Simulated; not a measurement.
**Turned bonded groups in CaC₂**

The calculation used DFT PBE+D3(BJ), scalar-relativistic, plane waves, PAW.

Plane waves to 420 eV, a k mesh through Γ of 8×8×8 on the computed 3-atom cell and Gaussian smearing (0.02 eV); no spin polarisation for the host; each changed cell takes a mesh and smearing chosen by its own gap and starts from the host's moments or customary ones, or runs without spin. Cells and atoms are relaxed to the nearest stationary point that keeps the symmetry of their start (forces under 0.02 to 0.04 eV/Å, stress under 0.1 to 0.2 GPa); energies are at zero smearing, without zero-point or thermal terms.

First relaxed cell:

```
Ca C
1.0
    -1.87063    2.42882    2.64750
     1.87063   -2.42882    2.64750
     1.87063    2.42882   -2.64750
Ca C
1 2
Cartesian
  0.0000 0.0000 0.0000
  1.8706 1.8011 0.0000
  0.0000 0.6277 2.6475
```

After turning one bonded group (molecular ion or hydroxyl) at random and relaxing again (A):

```xyz
3
Lattice="-1.9212 2.0339 3.2770 1.9204 -1.8147 3.0753 1.9222 1.8154 -3.0759" Properties=species:S:1:pos:R:3 pbc="T T T"
Ca    0.0000    0.0000    0.0000
C     1.9235    1.9993    0.7252
C     1.9201    1.8507   -0.5246
```

After turning one or more bonded groups (molecular ions or hydroxyls) at random and relaxing again (B):

```xyz
3
Lattice="-2.0195 2.4367 2.6704 2.0227 -2.4420 2.6773 1.7732 2.2524 -2.6751" Properties=species:S:1:pos:R:3 pbc="T T T"
Ca    0.0000    0.0000    0.0000
C     1.5408    2.8329   -0.0034
C     2.0088    1.6665    0.0010
```

Give the energy and gap of these cells against the first.

```
 cell  ΔE (meV/atom) space group gap on mesh (eV)
first            0.0         Immm              2.30
    A           -1.4         C2/m              1.40
    B            0.1         C2/m              1.88
```

Cost: 3 runs of about 0.84 core-minutes in all, on Arm Neoverse V2 (shared hosts).